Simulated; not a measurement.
**MgB2: the effect of functional**

The system is MgB2.

```
CELL_PARAMETERS angstrom
3.02202 0.00000 0.00000
-1.51101 2.61715 0.00000
0.00000 0.00000 3.45108
ATOMIC_POSITIONS crystal
Mg 0.00000 0.00000 0.00000
B 0.66667 0.33333 0.50000
B 0.33333 0.66667 0.50000
```

The cell isn't the ideal one: volume scaled by 0.94.

Alike in all runs:

| Quantity | Value |
| --- | --- |
| Program | unnamed code |
| Task | single point |
| Potentials or basis | all-electron LAPW, scalar-relativistic |
| Basis error allowed | 0.002 eV/atom |
| k mesh | 10 × 10 × 8 |
| Occupations | fermi-dirac, width 0.05 eV |
| Spin | no spin polarisation |

| functional | cutoff | pressure (GPa) |
| --- | --- | --- |
| LDA | 284 eV (chosen from the basis error) | 2.0 |
| PBEsol | 281 eV (chosen from the basis error) | 7.0 |
| r2SCAN | 281 eV (chosen from the basis error) | ? |

Task: What does the run with functional r2SCAN give?

Result: Pressure 8.2 GPa.

Wall-clock times with 3 atoms in the input: LDA single point, 3.3 s; PBEsol single point, 3.4 s; r2SCAN single point, 3.7 s. They ran on 2 threads of Arm Neoverse V2. Each time covers all that its run computed. The hosts were shared, so the times are rough. The program was a development build.
